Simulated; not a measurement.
## InRh: pressure against volume

InRh, Pm-3m, a = 3.204 Å. The structure is a COD entry; whether it is the stable form wasn't checked. The program: r2SCAN, PAW, 500 eV, Γ-centred 14×14×14 mesh on 2 atoms, Gaussian smearing 0.10 eV; no spin polarisation. Symmetry fixes shape and atoms, so the cell is only scaled; pressure is positive in compression.

| V (Å³/atom) | P (GPa) |
| --- | --- |
| 15.462 | 12.32 |
| 15.956 | 5.59 |
| 16.449 | -0.03 |
| 16.943 | -4.71 |
| 17.436 | ? |

Task: Take V0 = 16.449 Å³/atom, count pressures from its P0 = -0.03 GPa, fit the third-order Birch–Murnaghan form to the other rows, and predict the missing pressure.

Result: With the Eulerian strain f = ½[(V0/V)^(2/3) − 1] and y = (P − P0)/[3f(1 + 2f)^(5/2)], the form is the line y = B0 + 1.5 B0 (B0′ − 4) f. Rows (f, y): 0.02106, 176.3; 0.01025, 173.7; -0.00977, 167.7. Means f = 0.007180, y = 172.57; Σ(Δf)² = 0.0004894, ΣΔfΔy = 0.1378; the slope is their ratio. y = 170.5 + 281.6 f GPa, so B0 = 170.5 GPa and B0′ = 4 + 2 × (281.6)/(3 × 170.5) = 5.10. At V = 17.436, f = -0.01905, y = 165.14 and P = -8.59 GPa. The run gave -8.60 GPa, so the fit is 0.01 GPa too high, within twice the rms miss on the fitted rows (0.008 GPa). The form still works here, 33 % of the fitted range beyond its end.

Wall times with 2 atoms in the input, where recorded: r2SCAN single point (4 runs), 19 to 24 s each; r2SCAN cell relaxation, 86 s. They ran on one thread of Intel Xeon at 2.5 GHz (Skylake/Cascade Lake). The times give a sense of scale, and aren't a controlled comparison. The hosts were shared, so the times are rough. The program was a development build.
